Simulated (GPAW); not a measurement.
The system is SnS2 (Berndtite-2T).

```
Sn S
1.0
     3.63900    0.00000    0.00000
    -1.81950    3.15147    0.00000
     0.00000    0.00000    5.86800
Sn S
1 2
Direct
  0.00000 0.00000 0.00000
  0.66667 0.33333 0.75000
  0.33333 0.66667 0.25000
```

Base run:

| Quantity | Value |
| --- | --- |
| Program | GPAW 26.7.0 |
| Functional | LDA |
| Potentials or basis | the program's PAW data sets (release 1.2.1) made for this functional |
| Cutoff | 400 eV |
| Basis | pw |
| k mesh | 7 × 7 × 4 |
| Occupations | fermi-dirac, width 0.001 eV |
| Spin | no spin polarisation |

Its results: band gap on the k mesh 1.28 eV, indirect (least direct gap 1.73 eV); electronic dielectric tensor (diagonal) 8.51, 8.51, 6.44.

Problem. After a change of settings the same cell gave: band gap on the k mesh, kohn-sham part alone 1.82 eV, indirect (least direct gap 2.24 eV); electronic dielectric tensor (diagonal) 6.83, 6.83, 5.03. Which change was it?
A. functional from LDA to AM05; potentials or basis from the program's PAW data sets (release 1.2.1) made for this functional to PAW data sets generated in the run's folder for this functional
B. functional from LDA to RPBE
C. functional from LDA to PBEsol; potentials or basis from the program's PAW data sets (release 1.2.1) made for this functional to PAW data sets generated in the run's folder for this functional
D. functional from LDA to GLLB-SC

Solution. D.

Caveats: the long-wavelength limit can be off by a per cent or two; spin-orbit coupling is left out, which moves the levels of the heavy elements; an odd mesh through Γ misses points on the zone boundary, where band edges often lie; a model potential gives levels but no total energy (some runs); response on these states lacks terms of the Hamiltonian (some runs).

Runs at the PBE level aren't shown here.

Cost: 5 timed runs behind this (inputs of 3 atoms) needed 4 to 4.6 min of wall time each (median 4.5 min), on one thread of AMD EPYC 7B13 (Zen 3). The hosts were shared with other jobs.
